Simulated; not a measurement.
# NaScO2: one crystal by all-electron and frozen-core methods

The same cell of NaScO2 is computed with LAPW, all electrons, PAW with frozen cores and datasets made for this crystal, to set the results side by side.

Computed with an electronic-structure code (DFT PBE, scalar-relativistic, unless a step's input says otherwise).

## (1) The starting structure

It takes space group R-3m (No. 166, trigonal). Conventional cell: a = 3.166 Å, b = 3.166 Å, c = 16.270 Å, α = 90.00°, β = 90.00°, γ = 120.00°. Na (site symmetry -3m) is surrounded by 6 O at 2.40 Å. Sc (site symmetry -3m) has 6 O at 2.17 Å as nearest neighbours. O (site symmetry 3m) has 3 Sc at 2.17 Å and 3 Na at 2.40 Å as nearest neighbours.

Coordinates:

```cif
data_structure
_symmetry_space_group_name_H-M 'P 1'
_symmetry_Int_Tables_number 1
_cell_length_a 5.7231
_cell_length_b 5.7231
_cell_length_c 5.7231
_cell_angle_alpha 32.115
_cell_angle_beta 32.115
_cell_angle_gamma 32.115
_cell_volume 47.08
loop_
_atom_site_label
_atom_site_type_symbol
_atom_site_fract_x
_atom_site_fract_y
_atom_site_fract_z
_atom_site_occupancy
Na1 Na 0.50000 0.50000 0.50000 1
Sc1 Sc 0.00000 0.00000 0.00000 1
O1 O 0.26200 0.26200 0.26200 1
O2 O 0.73800 0.73800 0.73800 1
```

Structure: COD 1537430, as refined from experiment and not relaxed.

Atoms are numbered in the order of the input: Na1, Sc2, O3, O4.

## (2) LAPW, all electrons

Contents of input.yaml:

```yaml
crystal:
  lattice:
    - [1.5830007733, 0.9139459226, 5.42333]
    - [-1.5830007733, 0.9139459226, 5.42333]
    - [0.0, -1.8278918452, 5.42333]
  atoms:
    - { symbol: Na, position: [0.5, 0.5, 0.5] }
    - { symbol: Sc, position: [0.0, 0.0, 0.0] }
    - { symbol: O, position: [0.262, 0.262, 0.262] }
    - { symbol: O, position: [0.738, 0.738, 0.738] }
kpoints:
  mp_grid: { grid: [9, 9, 9] }
  band_path:
    path:
      - [0.0, 0.0, 0.0]
      - [0.5, 0.5, 0.5]
      - [0.8144004099, 0.1855995901, 0.5]
      - [0.5, -0.1855995901, 0.1855995901]
      - [0.5, 0.0, 0.0]
      - [0.0, 0.0, 0.0]
      - [0.342799795, -0.342799795, 0.0]
      - [0.657200205, 0.0, 0.342799795]
      - [0.5, 0.0, 0.5]
    npoints: 8
scf:
  occupations: { method: fermi_dirac, width: 0.01 }
hamiltonian:
  xc: pbe
  pseudopotentials: { kind: all_electron, lapw: { basis_error: 0.001 } }
output:
  forces: true
  stress: true
  eigenvalues: true
  fatbands: true
  populations: true
  dos: { projected: true, de: 0.2, e_range: [-14, 8] }
```

The log of the run:

```text
Na: projections on atomic orbitals take those of the free atom 1s2 2s2 2p6 3s1, of charge +0.00 (hamiltonian.pseudopotentials.projection_atoms)
Sc: projections on atomic orbitals take those of the free atom 1s2 2s2 2p6 3s2 3p6 3d1 4s2, of charge +0.00 (hamiltonian.pseudopotentials.projection_atoms)
O: projections on atomic orbitals take those of the free atom 1s2 2s2 2p4, of charge +0.00 (hamiltonian.pseudopotentials.projection_atoms)
LAPW: plane waves up to 9.309 Å⁻¹, error target 1.0e-3 eV per atom; small_component_spin mean_spin; O in spheres of 1.008 Å, 8 of its electrons in bands, Dirac shells []; Na in spheres of 1.157 Å, 9 of its electrons in bands, Dirac shells []; Sc in spheres of 1.157 Å, 19 of its electrons in bands, Dirac shells []
Engine: dft
Pseudopotentials: kind: all_electron
Pseudopotential: Na, LAPW, valence charge 9, Koelling and Harmon's equation, gaussian nucleus
Pseudopotential: Sc, LAPW, valence charge 19, Koelling and Harmon's equation, gaussian nucleus
Pseudopotential: O, LAPW, valence charge 8, Koelling and Harmon's equation, gaussian nucleus
Functional definition: PBE
  parameter kappa = 0.804
  parameter beta = 0.06672455060314922
  exchange = pbe_x(kappa = kappa, mu = beta*pi^2/3)
  correlation = pbe_c(beta = beta)
Crystal: 4 atoms, lattice volume = 47.078 Å³
Basis set: ecut = 330.18367088852983 eV, 665 PW (Γ), FFT grids on a1−a3, a2−a3, a3, exchange–correlation at level 2
Bands: 27, of which v1, the nominal top of the filled ones, is band 22 counted from 1 (21 counted from 0)
Symmetry: 12 space group operations
Space group: R-3m (ITA 166), of the structure as read, at distance tolerance 3.6e-5 Å
k-points: 85 of 729
Non-local potential: Na, projectors of the file, none
Non-local potential: Sc, projectors of the file, none
Non-local potential: O, projectors of the file, none
Initial density: superposition of atomic densities (chi_scale 0.1, normalization cell, long waves kept (reshape's long-wave potential 0.03 eV rms))
Initial wavefunctions: plane waves of lowest kinetic energy (no species holds an atomic orbital)
Functional: x = pbe(κ = 0.804, μ = 0.2195149727645171), c = pbe(β = 0.06672455060314922)
iter 1 solved again at ethr=1.65e-2 eV; its pass at ethr=1.00e-1 eV (dr2=7.27e0 eV) is discarded
SCF iter   1: F=—  HF=-29322.786405 eV  |F-HF|=—  |Δ(HF+E_count)|=         —  Δρ=1.11e-1  dr2=7.26e0  ethr=1.65e-2  ⟨swp⟩=2.0  Hψ=14229  notcnv=0
preconditioner: auto → none  [insulator: Δε(μ)=6.993 eV  Ē_g=20.110 eV  σ=0.010 eV  W_gap=1.00  n_scr=16 (ndim 8)  ℏωp=28.6 eV  f_vac=0.000  D(μ)=0.00/eV (n_scr^D=0)  ε∞_Penn≈3.0]
SCF iter   2: F=—  HF=-29321.430492 eV  |F-HF|=—  |Δ(HF+E_count)|=    1.36e0  Δρ=8.20e-2  dr2=5.07e0  ethr=1.65e-2  ⟨swp⟩=3.0  Hψ=7669  notcnv=0
SCF iter   3: F=—  HF=-29318.924207 eV  |F-HF|=—  |Δ(HF+E_count)|=    2.51e0  Δρ=3.03e-2  dr2=6.12e-1  ethr=1.15e-2  ⟨swp⟩=3.0  Hψ=7145  notcnv=0
SCF iter   4: F=—  HF=-29318.772788 eV  |F-HF|=—  |Δ(HF+E_count)|=         —  Δρ=1.12e-2  dr2=7.45e-2  ethr=1.39e-3  ⟨swp⟩=2.3  Hψ=7437  notcnv=0
the basis was enlarged: its passes take 440.0 KiB over the memory plan, 1 of 1 planned eigensolver slots
iter 5 solved again at ethr=1.48e-5 eV; its pass at ethr=1.69e-4 eV (dr2=6.52e-3 eV) is discarded
SCF iter   5: F=—  HF=-29318.771794 eV  |F-HF|=—  |Δ(HF+E_count)|=   9.94e-4  Δρ=2.59e-3  dr2=6.54e-3  ethr=1.48e-5  ⟨swp⟩=2.0  Hψ=12494  notcnv=0
SCF iter   6: F=—  HF=-29318.768906 eV  |F-HF|=—  |Δ(HF+E_count)|=   2.89e-3  Δρ=7.54e-4  dr2=5.26e-4  ethr=1.48e-5  ⟨swp⟩=2.0  Hψ=7395  notcnv=0
SCF iter   7: F=—  HF=-29318.768701 eV  |F-HF|=—  |Δ(HF+E_count)|=   2.05e-4  Δρ=1.46e-4  dr2=1.48e-5  ethr=1.20e-6  ⟨swp⟩=2.0  Hψ=7306  notcnv=0
SCF iter   8: F=-29318.768684 eV  HF=-29318.768684 eV  |F-HF|=1.46e-7  |Δ(HF+E_count)|=   1.68e-5  Δρ=1.39e-5  dr2=8.85e-8  ethr=3.36e-8  ⟨swp⟩=2.0  Hψ=6970  notcnv=0
SCF 1 converged in 8 iterations: F = -29318.768684 eV  dr2 = 8.85e-8
NSCF: frozen V_eff on 65 k-points
SCF converged after 8 iterations
Free energy (F): -29318.768684 eV
Harris-Foulkes:  -29318.768684 eV  (|F-HF|=1.46e-7)
Internal energy: -29318.768684 eV  (E = F + TS)
E sigma→0 (E₀):  -29318.768684 eV
Fermi energy:    9.009792 eV
--- Per-component energies (eV) ---
  E_band       = -5468.787351
  E_kinetic    = 29495.130160
  E_xc         = -1923.861134
  E_electrostatic = -56890.037711  (all electrons and nuclei)
  E_smearing   = -0.000000  (= −TS)
  E_closure    = 0.000000  (closes the sum)
  E_atoms      = -29291.571168  (free atoms, spherical and without spin; not in F)
  Σ components = -29318.768684   (vs F -29318.768684, Δ=0.00e0)
  Basis errors (estimates in eV, not in F): energy 3.1e-4 per atom: plane waves 2.7e-4 (1.5e-4 summed), levels above the bands 1.3e-241, relativity 3.2e-8, radial functions 4.6e-5, core shells 9.8e-12; eigenvalues (radial functions only) 4.7e-6; not estimated: angular momenta, meshes, grids; target (lapw.basis_error) 1.0e-3; muffin-tin radii O 1.008 Å, Na 1.157 Å, Sc 1.157 Å
--- Forces (eV/Å), atoms counted from 1 ---
  atom   1  Na     0.00000000     0.00000000     0.00000000
  atom   2  Sc     0.00000000     0.00000000    -0.00000000
  atom   3  O      0.00000000     0.00000000     0.82817593
  atom   4  O      0.00000000    -0.00000000    -0.82817593
  max |Σ_I F_I| component: 1.11e-16 eV/Å
--- Stress (GPa, compression-positive) ---
       -0.111084       0.000000       0.000000
        0.000000      -0.111084       0.000000
        0.000000       0.000000      -1.715732
  P = ⅓ Tr σ = -0.6460 GPa (-6.460 kbar)
--- Band table (eV; the first three rows and the last of 85) ---
  k-point 0: bands = ["-496.2699", "-496.2699", "-459.3281", "-373.2081", "-373.1973", "-373.1973", "-41.8505", "-40.0943", "-18.8730", "-18.4865", "-18.4865", "-13.8196", "-13.7222", "-13.7222", "-9.1231", "-8.0285", "3.7707", "5.3519", "5.3519", "6.8725", "7.1087", "7.1087", "11.9817", "11.9817", "12.3678", "12.5006", "14.5159"]
  k-point 1: bands = ["-496.2699", "-496.2699", "-459.3281", "-373.2081", "-373.1973", "-373.1973", "-41.8491", "-40.0864", "-18.8528", "-18.5602", "-18.4995", "-13.8138", "-13.7439", "-13.7262", "-9.0033", "-8.0780", "3.9522", "5.1847", "5.4059", "6.6115", "6.9545", "6.9791", "11.8929", "12.1644", "12.5230", "12.8590", "14.3137"]
  k-point 2: bands = ["-496.2699", "-496.2699", "-459.3281", "-373.2081", "-373.1973", "-373.1973", "-41.8453", "-40.0663", "-18.8056", "-18.7365", "-18.5322", "-13.8021", "-13.7935", "-13.7362", "-8.7213", "-8.1832", "4.3700", "4.9817", "5.5182", "5.6222", "6.7139", "6.9254", "11.6526", "12.5865", "12.6824", "13.4622", "14.6181"]
  k-point 84: bands = ["-496.2699", "-496.2699", "-459.3281", "-373.2081", "-373.1973", "-373.1973", "-41.8490", "-40.0865", "-18.8506", "-18.5604", "-18.4995", "-13.8303", "-13.7430", "-13.7262", "-8.8330", "-8.2485", "4.6600", "4.8720", "5.4535", "6.2372", "6.6267", "6.9069", "11.8708", "12.1780", "12.4130", "13.6075", "14.5738"]
--- Löwdin populations: 4 sites ---
  site symbol       q [e]
     0     Na     10.2595
     1     Sc     19.8645
     2      O      8.8798
     3      O      8.8798
  spilling = 0.002428 (of n_electrons = 48.000000)
```

Wall time 41 s (1 thread, shared host).

This run gives: pressure -0.65 GPa; gap 3.77 eV, indirect from Γ to F; largest force 0.828 eV/Å.

Levels at the path's labelled points, in eV from the valence-band top:

| point | band 19 | band 20 | band 21 | band 22 | band 23 | band 24 | band 25 |
| --- | --- | --- | --- | --- | --- | --- | --- |
| Γ | -1.76 | -0.24 | 0.00 | 0.00 | 4.87 | 4.87 | 5.26 |
| T | -1.71 | -1.47 | -0.08 | -0.08 | 4.89 | 4.89 | 5.23 |
| H2 | -1.99 | -1.43 | -1.20 | -0.88 | 5.03 | 5.41 | 5.71 |
| H0 | -1.99 | -1.43 | -1.20 | -0.88 | 5.03 | 5.41 | 5.71 |
| L | -1.71 | -1.56 | -0.94 | -0.63 | 4.08 | 6.00 | 6.24 |
| Γ | -1.76 | -0.24 | 0.00 | 0.00 | 4.87 | 4.87 | 5.26 |
| S0 | -2.07 | -1.37 | -1.23 | -0.91 | 5.06 | 5.53 | 5.58 |
| S2 | -2.07 | -1.37 | -1.23 | -0.91 | 5.06 | 5.53 | 5.58 |
| F | -1.54 | -1.33 | -0.70 | -0.66 | 3.77 | 6.04 | 6.23 |

States per cell, counted by energy window (eV from the valence-band top, on a grid of 0.20 eV):

| from | to | total | O 2p | Sc 3d |
| --- | --- | --- | --- | --- |
| -4 | -3 | 0.32 | 0.22 | 0.06 |
| -3 | -2 | 3.62 | 2.80 | 0.50 |
| -2 | -1 | 4.44 | 3.67 | 0.62 |
| -1 | 0 | 3.63 | 3.41 | 0.11 |
| 0 | 1 | 0.00 | 0.00 | 0.00 |
| 1 | 2 | 0.00 | 0.00 | 0.00 |
| 2 | 3 | 0.00 | 0.00 | 0.00 |
| 3 | 4 | 0.07 | 0.01 | 0.06 |
| 4 | 5 | 1.96 | 0.21 | 1.68 |
| 5 | 6 | 3.01 | 0.32 | 2.58 |
| 6 | 7 | 1.88 | 0.11 | 1.38 |

[end of part 1 of 2]
